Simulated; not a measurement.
## BP: the gap under strain

BP, P6_3mc, a = 3.200 Å, c = 5.306 Å. This isn't the usual stable structure of the compound. The program: PBE, PAW, 420 eV, Γ-centred 12×12×6 mesh on 4 atoms, Gaussian smearing 0.02 eV; no spin polarisation. Series: strain along c alone, the other axes held, atoms relaxed; x is the strain in per cent. The gap is sought over the whole zone.

```tsv
x (%)	gap y (eV)
-3.0	?
-2.0	1.041
-1.0	1.075
0.0	1.076
1.0	1.082
2.0	1.093
3.0	1.110
```

Question: Fit y = E0 + c1 x + c2 x² to the other rows, give the deformation potential for this strain, and predict the missing gap.

Answer: Least squares on the rows shown. y = 1.076 + 0.01237 x − 0.0008036 x². The deformation potential is 100 c1 = 1.24 eV per unit strain. The two rows next to zero alone give 0.36 eV per unit strain, the better figure for small strains. With a term in x³ added, the coefficient of x becomes 0.004611, 63 % less, which shows how far this figure hangs on the form. At x = -3.0 the fit asked for gives 1.032 eV. The run gave 0.960 eV, so the fit is 0.072 eV too high, 48 % of the span of the series, against an rms of 0.007 eV on the fitted rows. The row lies outside the fitted range. With a term in x³ added, a fit to the same known rows predicts 0.986 eV, so most of the miss is curvature that the known rows already hold. The records add, with no proof that it causes the miss: this run shares the points of its band edges only with the row at -2.0 %; in the others an edge lies at another point of the zone, so the fit mostly follows another valley.

Semilocal functionals give gaps under the measured ones; changes of the gap mostly carry over better.

Timing: 14 of the runs behind this (inputs of 4 atoms) needed 5.4 to 15 s of wall time each (median 9.2 s), on one thread of Arm Neoverse V1 or Intel Xeon Platinum 8488C (Sapphire Rapids). Of these: PBE single point, 5.4 s; PBE relaxation (6 runs), 10 to 15 s each. Launch command: `dft run input.yaml --threads 1 --pin off --max-ram 2560MiB --backend cpu --events-out ev --progress --plain --runs-dir out`. The times give a sense of scale, and aren't a controlled comparison. The hosts were shared, and the program was a development build.
